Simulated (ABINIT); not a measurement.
Set up this calculation in ABINIT 10.8.3 (patched build), as the native input.

* Task: band structure
* Functional: PBEsol
* Potentials or basis: JTH PAW PBE v2.0
* Cutoff: 544 eV
* k mesh: 8 × 8 × 5
* Occupations: fermi-dirac, width 0.05 eV
* Spin: no spin polarisation
* Fine-grid cutoff: 1088.46 eV

The system is ZrSeS.

```
CELL_PARAMETERS angstrom
3.75002 0.00000 0.00000
-1.87501 3.24762 0.00000
0.00000 0.00000 6.23482
ATOMIC_POSITIONS crystal
Zr 0.00000 0.00000 0.01251
Se 0.66667 0.33333 0.75338
S 0.33333 0.66667 0.23411
```

The cell comes from a database or a generator and needn't be the stable form of this composition.

The input as run:

run.abi

```
# Datasets: ground state, then fixed potential
ndtset 2

# Pseudopotentials
pp_dirpath "./"
pseudos "Zr.GGA_PBE-JTH.xml, Se.GGA_PBE-JTH.xml, S.GGA_PBE-JTH.xml"

# Structure
acell 3*1.0
rprim
     7.0865180069     0.0000000000     0.0000000000
    -3.5432590034     6.1371046182     0.0000000000
     0.0000000000     0.0000000000    11.7821039261
ntypat 3
znucl 40 34 16
natom 3
typat 1 2 3
xred
     0.0000000000     0.0000000000     0.0125095500
     0.6666666667     0.3333333333     0.7533784300
     0.3333333333     0.6666666667     0.2341120300

# Plane-wave basis
ecut 20.0
pawecutdg 40.0
pawxcdev 0

# Exchange and correlation
ixc -116133

# Bands and occupations
occopt 3
tsmear 0.00183747

# SCF cycle
nstep 100

# Output
iomode 3
prtwf 0
prteig 0
prtebands 0
prtden1 1

# Dataset 1
kptopt1 1
ngkpt1 8 8 5
nshiftk1 1
shiftk1 0.0 0.0 0.0
nband1 16
tolvrs1 1.0e-9

# Dataset 2: bands along G-M-K-G-A-L-H-A
iscf2 -2
getden2 1
nband2 22
nbdbuf2 4
tolwfr2 1.0e-11
kptopt2 -7
ndivsm2 5
prteig2 1
kptbounds2
     0.0000000000     0.0000000000     0.0000000000
     0.5000000000     0.0000000000     0.0000000000
     0.3333333333     0.3333333333     0.0000000000
     0.0000000000     0.0000000000     0.0000000000
     0.0000000000     0.0000000000     0.5000000000
     0.5000000000     0.0000000000     0.5000000000
     0.3333333333     0.3333333333     0.5000000000
     0.0000000000     0.0000000000     0.5000000000
```

Potentials or basis: JTH PAW PBE v2.0.

Run with:

```console
$ abinit run.abi > log 2>&1
```

It gave:

```
Pressure                                              : -2.5 GPa
Largest force                                         : 0.174 eV/Å
Band gap on the k mesh                                : 0.65 eV, indirect (least direct gap 1.22 eV)
Band gap along the path                               : 0.62 eV, indirect (least direct gap 1.22 eV)
Valence electrons inside the program's atomic spheres : Zr 8.91; Se 3.97; S 3.57
```

Caveat: the PAW data sets were made with another functional, which shifts forces and pressure a little; this functional lacks dispersion, which binds the layers, so the pressure and a relaxed spacing across them are unreliable.

Wall time 2.7 min on 1 thread of Arm Neoverse N1, on a shared host, peak memory 0.16 GiB.
